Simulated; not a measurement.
# EuAl4 (I4/mmm): energies of magnetic orders

One table from this session's results is given with a row withheld; the runs are named, their logs left out.

Computed with an electronic-structure code (DFT PBE, scalar-relativistic, plane waves, PAW, unless a step's input says otherwise).

### Starting point

The structure is tetragonal, space group I4/mmm (No. 139). The conventional cell has a = 4.346 Å, b = 4.346 Å, c = 11.198 Å, α = 90.00°, β = 90.00°, γ = 90.00°. Eu (site symmetry 4/mmm) has 16 Al at 3.33 to 3.54 Å as nearest neighbours. Al (site symmetry -4m2) has 4 Al at 2.66 Å as nearest neighbours. Al (site symmetry 4mm) has 5 Al at 2.55 to 2.66 Å as nearest neighbours.

As a file:

```
CELL_PARAMETERS angstrom
-2.17314 2.17314 5.59878
2.17314 -2.17314 5.59878
2.17314 2.17314 -5.59878
ATOMIC_POSITIONS crystal
Eu 0.00000 0.00000 0.00000
Al 0.75000 0.25000 0.50000
Al 0.25000 0.75000 0.50000
Al 0.61367 0.61367 0.00000
Al 0.38633 0.38633 0.00000
```

An earlier run at PBE left this cell at 21.152 Å³/atom and -0.02 GPa (14×14×14 mesh).

Set-up of the first run:

Input file input.yaml:

```yaml
crystal:
  lattice:
    - [4.3462812208, 0.0, 0.0]
    - [0.0, 4.3462812208, 0.0]
    - [0.0, 0.0, 11.1975504138]
  atoms:
    - { symbol: Eu, position: [0.0, 0.0, 0.0], spin: 7.0 }
    - { symbol: Al, position: [0.0, 0.5, 0.25] }
    - { symbol: Al, position: [0.5, 0.0, 0.25] }
    - { symbol: Al, position: [0.0, 0.0, 0.6136727774] }
    - { symbol: Al, position: [0.0, 0.0, 0.3863272226] }
    - { symbol: Eu, position: [0.5, 0.5, 0.5], spin: 7.0 }
    - { symbol: Al, position: [0.5, 1.0, 0.75] }
    - { symbol: Al, position: [1.0, 0.5, 0.75] }
    - { symbol: Al, position: [0.5, 0.5, 1.1136727774] }
    - { symbol: Al, position: [0.5, 0.5, 0.8863272226] }
basis:
  ecutwfc: 420
  ecutrho_ratio: 4
kpoints:
  mp_grid: { grid: [8, 8, 4] }
hamiltonian:
  xc: pbe
scf:
  occupations: { method: gaussian, width: 0.05 }
  lower_state_search: "off"
output:
  forces: true
  stress: true
  eigenvalues: true
  populations: true
magnetization:
  spin_polarized: true
```

Started as:

```console
> dft run input.yaml --threads 4 --pin off --max-ram 10240MiB --backend cpu --events-out ev --progress --plain --runs-dir out
```

Steps of the session up to this table: Ferromagnetic, larger cell; Antiferromagnetic, propagation vector (1, 1, 1); Antiferromagnetic, propagation vector (1/2, 1/2, 0); Antiferromagnetic, propagation vector (1/2, 0, 1/2); No spin polarisation.

One table of the session follows, with a row left open; its other results are not shown here.

```
                                              order  above the lowest (meV/atom)  largest moment (μB)
                                      ferromagnetic                          0.0                 6.78
    antiferromagnetic, propagation vector (1, 1, 1)                          1.0                 6.77
antiferromagnetic, propagation vector (1/2, 1/2, 0)                          1.2                 6.77
antiferromagnetic, propagation vector (1/2, 0, 1/2)                            ?                    ?
                               no spin polarisation                       1400.2                 0.00
```

Estimate the missing values for antiferromagnetic, propagation vector (1/2, 0, 1/2).

**Answer.** above the lowest (meV/atom): 1.9; largest moment (μB): 6.77. In the column «above the lowest (meV/atom)» it lies between antiferromagnetic, propagation vector (1/2, 1/2, 0) (1.2) and no spin polarisation (1400.2).

The first row is the run of the earlier session that started with parallel moments (-2183.5887 eV/atom).

To keep in mind: Only these orders were tried, at zero temperature; the one found in experiment may not be among them.

Wall time of the runs with 5 to 10 atoms in the input, where recorded: PBE single point (7 runs), 8.4 to 39 s each; PBE cell relaxation (2 runs), 43 to 45 s each. They ran on 4 threads of Intel Xeon Platinum 8488C (Sapphire Rapids). This isn't a like-for-like benchmark. The hosts were shared, so the times are rough. The program was a development build.
